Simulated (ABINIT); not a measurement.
Crystal: SiC (Moissanite 3C).

```
CELL_PARAMETERS angstrom
0.00000 2.17900 2.17900
2.17900 0.00000 2.17900
2.17900 2.17900 0.00000
ATOMIC_POSITIONS crystal
Si 0.00000 0.00000 0.00000
C 0.75000 0.75000 0.75000
```

Base run:

```yaml
Program: ABINIT 10.8.3 (patched build)
Functional: r2SCAN
Potentials_or_basis: PseudoDojo NC SR PBE v0.4.1 standard
Cutoff: 1333 eV
k_mesh: 10 × 10 × 10
Occupations: fermi-dirac, width 0.05 eV
Spin: no spin polarisation
```

Its results: band gap on the k mesh 1.61 eV, indirect (least direct gap 5.04 eV); pressure 3.6 GPa.

**Question.** After a change of settings the same cell gave: band gap on the k mesh 1.69 eV, indirect (least direct gap 5.04 eV); pressure 1.2 GPa. Which change was it?
A. functional from r2SCAN to SOGGA; potentials or basis from PseudoDojo NC SR PBE v0.4.1 standard to JTH PAW PBE v2.0; cutoff from 1333 eV to 544 eV
B. functional from r2SCAN to RPBE; cutoff from 1333 eV to 1116 eV
C. functional from r2SCAN to SCAN; potentials or basis from PseudoDojo NC SR PBE v0.4.1 standard to SG15 NC PBE v1.2
D. potentials or basis from PseudoDojo NC SR PBE v0.4.1 standard to SPMS NC PBE v1.0; cutoff from 1333 eV to 1088 eV

**Answer.** C.

Caveats: the potentials were made for another functional, which shifts forces and pressure; a meta-GGA on potentials with a model core is unreliable (some runs).

Runs at the PBE level aren't shown here.

Timing: 9 timed runs behind this (inputs of 2 atoms) needed 13 s to 6.8 min of wall time each (median 22 s), on one thread of AMD EPYC 9R45 (Zen 5). Among them: SOGGA band structure, 17 s; RPBE band structure (2 runs), 14 to 22 s each; SCAN band structure, 2.6 min; r2SCAN band structure (2 runs), 4.5 to 6.8 min each. The times give a sense of scale, and aren't a controlled comparison. The hosts were shared with other jobs, which can slow a run.
